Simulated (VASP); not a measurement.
Runs of VASP 6.6.1 on ScGe. It takes space group Cmcm (No. 63, orthorhombic). Conventional cell: a = 4.010 Å, b = 10.102 Å, c = 3.775 Å, α = 90.00°, β = 90.00°, γ = 90.00°. Ge (site symmetry m2m) is surrounded by 2 Ge at 2.61 Å and 5 Sc at 2.76 to 2.80 Å. Sc (site symmetry m2m) has 7 Ge at 2.76 to 3.04 Å as nearest neighbours. The cell comes from a database or a generator and needn't be the stable form of this composition.

```csv
level,potentials or basis,gap on the mesh (eV),pressure (GPa),relaxed volume (Å³/atom),largest force (eV/Å)
PW91,"VASP PAW PBE potentials, release 64 (Ge_d, Sc_sv)",none,0.0,19.33,-
RPBE,"VASP PAW PBE potentials, release 64 (Ge_d, Sc_sv)",none,0.0,19.90,-
LDA,"VASP PAW LDA potentials, release 64 (Ge_d, Sc_sv)",none,0.0,18.05,-
r2SCAN,"VASP PAW PBE potentials, release 64 (Ge_d, Sc_sv)",none,0.0,19.13,0.01
PBE,"VASP PAW PBE potentials, release 64 (Ge_d, Sc_sv)",none,0.0,(b),-
PBEsol,"VASP PAW PBE potentials, release 64 (Ge_d, Sc_sv)",none,0.0,(c),0.01
AM05,"VASP PAW PBE potentials, release 64 (Ge_d, Sc_sv)",none,0.0,18.59,0.01
BLYP,"VASP PAW PBE potentials, release 64 (Ge_d, Sc_sv)",none,0.0,(a),-
```

Alike in all rows: task relaxation of cell and atoms; no spin polarisation; cell relaxed; k mesh 5 × 5 × 5; cutoff (eV) 600; smearing fermi-dirac 0.05 eV.

Task: Estimate the missing entries.

Result: (a) 20.20; (b) 19.35; (c) 18.60.

Caveats: the PAW data sets were made with another functional, which shifts forces and pressure a little (some runs).

A k mesh can miss the band edges, and the runs leave out spin-orbit coupling on Ge.

A gap of «none» marks a metal or a gap under the smearing width.

Timing: 8 timed runs behind this (inputs of 4 atoms) took 10 to 23 min of wall time each (median 12 min), on one MPI rank of Intel Xeon Platinum 8259CL (Skylake/Cascade Lake). For example: PBEsol cell relaxation, 10 min; PW91 cell relaxation, 10 min; LDA cell relaxation, 11 min; AM05 cell relaxation, 12 min; BLYP cell relaxation, 21 min; r2SCAN cell relaxation, 23 min. Launch command: `mpirun -np 1 vasp_std > vasp.out`. Each time covers all that its run computed. The hosts were shared with other jobs, which can slow a run.
